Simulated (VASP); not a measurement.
Here is a VASP 6.6.1 calculation.

The input run.py:

```python
from ase.calculators.vasp import Vasp
from ase.filters import FrechetCellFilter
from ase.optimize import BFGSLineSearch
from ase.spacegroup import crystal

atoms = crystal(
    ['Hg', 'Na'],
    basis=[[0.6666666667, 0.3333333333, 0.5], [0.0, 0.0, 0.0]],
    spacegroup=191,
    setting=1,
    cellpar=[5.09517864, 5.09517864, 3.27291014, 90.0, 90.0, 120.0],
    primitive_cell=True,
)
calc = Vasp(
    directory='calc',
    xc='pbesol',
    pp='PBE',
    setups='recommended',
    prec='Accurate',
    encut=600,
    ediff=1e-06,
    ismear=1,
    sigma=0.2,
    lreal=False,
    lasph=True,
    nelm=80,
    algo='Normal',
    isif=2,
    lwave=False,
    lcharg=False,
    kpts=[6, 6, 8],
    gamma=True,
)
atoms.calc = calc
opt = BFGSLineSearch(FrechetCellFilter(atoms), trajectory='relax.traj')
converged = opt.run(fmax=0.02, steps=40)
print('converged:', converged)

print('energy (eV):', atoms.get_potential_energy())
print('free energy (eV):', atoms.get_potential_energy(force_consistent=True))
print('forces (eV/A):')
print(atoms.get_forces())
print('stress (eV/A^3, Voigt):', atoms.get_stress())
print('Fermi level (eV):', calc.get_fermi_level())
print('cell (A, degrees):', atoms.cell.cellpar())
print('volume (A^3):', atoms.get_volume())
print('scaled positions:')
print(atoms.get_scaled_positions())
```

Potentials or basis: VASP PAW PBE potentials, release 64 (Hg, Na_pv).

Launch:

```sh
$ python run.py
```

Problem. What does it give for the space group after relaxing (to 0.05 Å)?

Solution. P6/mmm (No. 191).

Problem. What does it give for the relaxed cell?

Solution. a = 5.039 Å, b = 5.039 Å, c = 3.196 Å, α = 90.00°, β = 90.00°, γ = 120.00°.

Problem. What does it give for the relaxed volume?

Solution. 23.42 Å³/atom.

Stress tensor (GPa, compression positive):
```
 0.07  0.00  0.00
 0.00  0.07  0.00
 0.00  0.00 -0.02
```

Caveat: the PAW data sets were made with another functional, which shifts forces and pressure a little. The run has no spin-orbit coupling, so splittings on Hg are missing.

Timing: the PBEsol cell relaxation behind this (3 atoms in its input) took 2.7 min of wall time on one MPI rank of Intel Xeon 6975P-C (Granite Rapids). The host was shared with other jobs, which can slow a run.
